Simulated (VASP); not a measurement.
# HfGeS: single point with PBE

The system is HfGeS.

```
Hf Ge S
1.0
     3.61000    0.00000    0.00000
     0.00000    3.61000    0.00000
     0.00000    0.00000    7.94000
Hf Ge S
2 2 2
Direct
  0.00000 0.50000 0.27500
  0.50000 0.00000 0.72500
  0.00000 0.00000 0.00000
  0.50000 0.50000 0.00000
  0.00000 0.50000 0.61700
  0.50000 0.00000 0.38300
```

```json
{
  "Program": "VASP 6.6.1",
  "Task": "single point",
  "Functional": "PBE",
  "Potentials or basis": "VASP PAW PBE potentials, release 64 (Hf_pv, Ge_d, S)",
  "Cutoff": "520 eV",
  "k mesh": "7 × 7 × 3",
  "Occupations": "fermi-dirac, width 0.02 eV",
  "Spin": "no spin polarisation"
}
```

```yaml
Pressure: 2.2 GPa
Largest_force: 0.181 eV/Å
Band_gap_on_the_k_mesh: none (metal or under the smearing width)
```

Forces on the atoms (eV/Å):
```
Hf   0.000  0.000  0.082
Hf   0.000  0.000 -0.082
Ge   0.000  0.000  0.000
Ge   0.000  0.000  0.000
S    0.000  0.000  0.181
S    0.000  0.000 -0.181
```

Levels at points of the mesh, in eV from the Fermi level:
| k point | band 27 | band 28 | band 29 | band 30 | band 31 | band 32 | band 33 | band 34 |
| --- | --- | --- | --- | --- | --- | --- | --- | --- |
| (0.00, 0.00, 0.00) | -2.68 | -2.68 | -2.56 | -1.68 | -0.52 | 0.26 | 1.02 | 1.20 |

Run time: 95 s on 1 thread of Intel(R) Xeon(R) Platinum 8488C (Sapphire Rapids), with other jobs on the host, peak memory 0.24 GiB.

Spin-orbit coupling is left out, which matters for the levels of Hf.
